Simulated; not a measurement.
VSe2:

```
Se V
1.0
     3.35500    0.00000    0.00000
    -1.67750    2.90552    0.00000
     0.00000    0.00000    6.13400
Se V
2 1
Direct
  0.66667 0.33333 0.75000
  0.33333 0.66667 0.25000
  0.00000 0.00000 0.00000
```

| Item | Value |
| --- | --- |
| Program | unnamed code |
| Task | relaxation of cell and atoms |
| Functional | PBEsol |
| Potentials or basis | built-in PAW |
| Cutoff | 420 eV (not typed: the program's choice for these potentials) |
| k mesh | 9 × 9 × 5 |
| Occupations | fermi-dirac, width 0.05 eV |
| Spin | collinear spin, ferromagnetic start |
| Starting moments | [0.0, 0.0, 2.0] μB |

At the start: volume 19.93 Å³/atom.

Problem. Where does the relaxation end?

Solution. It ends after 5 steps and the volume is 19.06 Å³/atom (-4.4 %); space group P-3m1 (No. 164, to 0.05 Å); moment 0.20 μB per cell.

The path:
```csv
step,energy change (eV),largest force (eV/Å),volume (Å³)
1,0.0000,0.1341,59.79
2,-0.0293,0.0277,57.64
3,-0.0308,0.0009,57.15
4,-0.0309,0.0008,57.19
5,-0.0304,0.0006,57.19
```

Final structure:
```yaml
crystal:
  lattice:
    - [3.27513, 0.00000, 0.00000]
    - [-1.63757, 2.83635, 0.00000]
    - [0.00000, 0.00000, 6.15649]
  atoms:
    - { symbol: Se, position: [0.66667, 0.33333, 0.74486] }
    - { symbol: Se, position: [0.33333, 0.66667, 0.25514] }
    - { symbol: V, position: [0.00000, 0.00000, 0.00000] }
```

Caveat: the plane-wave basis is chosen anew once the cell has moved, so the energies of steps on either side of that aren't comparable; this functional lacks dispersion, which binds the layers, so the pressure and a relaxed spacing across them are unreliable; the PAW data sets come from PBE, with cores solved anew for the run's functional, which leaves a small shift of forces and pressure; the starting moments weren't kept.

Run time: the PBEsol cell relaxation behind this (3 atoms in its input) took 21 s (wall time) on 2 threads of AMD EPYC 9R14 (Zen 4), with a peak memory of 0.51 GiB. Command: `dft run input.yaml --threads 2 --pin off --max-ram 5632MiB --backend cpu --events-out ev --progress --plain --runs-dir out`. The host was shared, so the time is rough. The program was a development build.
